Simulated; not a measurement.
YSb:

```
CELL_PARAMETERS angstrom
0.00000 3.09500 3.09500
3.09500 0.00000 3.09500
3.09500 3.09500 0.00000
ATOMIC_POSITIONS crystal
Sb 0.00000 0.00000 0.00000
Y 0.50000 0.50000 0.50000
```

Base run:

- Program: an electronic-structure code
- Functional: PBE
- Potentials or basis: built-in PAW
- Cutoff: 420 eV (not typed: the program's choice for these potentials)
- k mesh: 6 × 6 × 6
- Occupations: fermi-dirac, width 0.05 eV
- Spin: spin-orbit coupling, no magnetisation

Its results: band gap on the k mesh none (metal or under the smearing width); pressure 0.4 GPa.

Problem. The run is repeated on the same cell with these changes: functional from PBE to HSE06; k mesh from 6 × 6 × 6 to 4 × 4 × 4. What comes out?

Solution. Band gap on the k mesh none (metal or under the smearing width); pressure -0.1 GPa.

Several settings changed at once, so the effect can't be laid on one alone.

Caveats: some runs use coarse meshes; the PAW data sets come from PBE, with cores solved anew for the run's functional, which leaves a small shift of forces and pressure (some runs); the thresholds are loose for stress (some runs).

Wall times with 2 atoms in the input: PBE band structure with spin-orbit coupling, 13 s on 2 threads of Arm Neoverse V2; HSE06 single point with spin-orbit coupling, 72 s on 2 threads of Intel Xeon Platinum 8375C (Ice Lake). The times give a sense of scale, and aren't a controlled comparison. The hosts were shared with other jobs. The program was a development build.
